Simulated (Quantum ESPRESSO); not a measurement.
**HfS2 under changes of volume**

One of the cells (23.157 Å³/atom); the others are scaled copies at fixed shape and fractional positions:

```
CELL_PARAMETERS angstrom
3.63966 0.00000 0.00000
-1.81983 3.15204 0.00000
0.00000 0.00000 6.05556
ATOMIC_POSITIONS crystal
Hf 0.00000 0.00000 0.00000
S 0.33333 0.66667 0.23605
S 0.66667 0.33333 0.76395
```

The cell is a database's computed one.

- Program: Quantum ESPRESSO 7.5
- Functional: PBE
- Potentials or basis: SSSP 1.3 efficiency PBE
- Cutoff: 816 eV
- Density cutoff: 5987 eV
- k mesh: 8 × 8 × 5
- Occupations: fermi-dirac, width 0.05 eV
- Spin: no spin polarisation

```csv
volume (Å³/atom),energy over the lowest point (meV/atom),pressure (GPa),gap on the mesh (eV),largest force (eV/Å)
21.768,45.78,8.6,1.15,1.030
22.231,24.56,6.1,1.18,0.733
22.694,10.29,3.8,1.21,0.456
23.157,2.30,1.7,1.23,0.200
23.620,0.00,-0.1,1.24,0.039
24.084,?,?,?,?
24.547,10.37,-3.4,1.28,0.468
```

Task: What does the run at 24.084 Å³/atom give?

Result: Energy over the lowest point 2.85 meV/atom; pressure -1.8 GPa; gap on the mesh 1.26 eV; largest force 0.262 eV/Å.

Worked out: A Birch-Murnaghan fit of order 3 (a polynomial in V^(-2/3)) to the other rows has its minimum at 23.59 Å³/atom with B0 = V·E''(V) = 91 GPa and B' = 4.1 at fixed shape and positions, which overstates the stiffness. It gives 2.85 meV/atom at 24.084 Å³/atom, against the run's 2.85, and -dE/dV = -1.8 GPa, against -1.8. A parabola through the other rows of the gap, of slope 0.796 eV per unit of ln V there, gives 1.26 eV, against the run's 1.26.

Energies are extrapolated to zero smearing.

Caveats: spin-orbit coupling is left out, which moves the levels of the heavy elements; an odd mesh through Γ misses points on the zone boundary, where band edges often lie; this functional lacks dispersion, which binds the layers, so the pressure and a relaxed spacing across them are unreliable; forces of over 1 eV/Å show positions far from the minimum, so gaps and moduli don't describe the material at rest (some runs).

Time and hardware: 7 timed runs behind this (PBE single point; inputs of 3 atoms) needed 67 to 73 s of wall time each (median 72 s), on one thread of Arm Neoverse V1. Launch command: `OMP_NUM_THREADS=1 pw.x -in pw.in > pw.out`. The hosts were shared, so the times are rough.
